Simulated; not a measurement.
NaBi:

```
CELL_PARAMETERS angstrom
3.40520 0.00000 0.00000
0.00000 3.40520 0.00000
0.00000 0.00000 4.86714
ATOMIC_POSITIONS crystal
Bi 0.00000 0.00000 0.00000
Na 0.50000 0.50000 0.50000
```

The cell is a database's computed one.

Base run:

```yaml
Program: an electronic-structure code
Functional: PBE
Potentials_or_basis: all-electron LAPW, scalar-relativistic
Cutoff: 163 eV (chosen from the basis error)
Basis_error_allowed: 0.001 eV/atom
k_mesh: 8 × 8 × 6
Occupations: gaussian, width 0.02 eV
Spin: no spin polarisation
```

Its results: pressure 0.9 GPa.

Q: The run is repeated on the same cell with these changes: functional from PBE to revPBE; occupations from gaussian, width 0.02 eV to fermi-dirac, width 0.05 eV. What comes out?

A: Pressure 1.9 GPa.

Cost: of two timed runs behind this, the shorter took 26 s of wall time and the longer 36 s, on one thread of Intel Xeon at 2.5 GHz (Skylake/Cascade Lake). Shared hosts; development build.
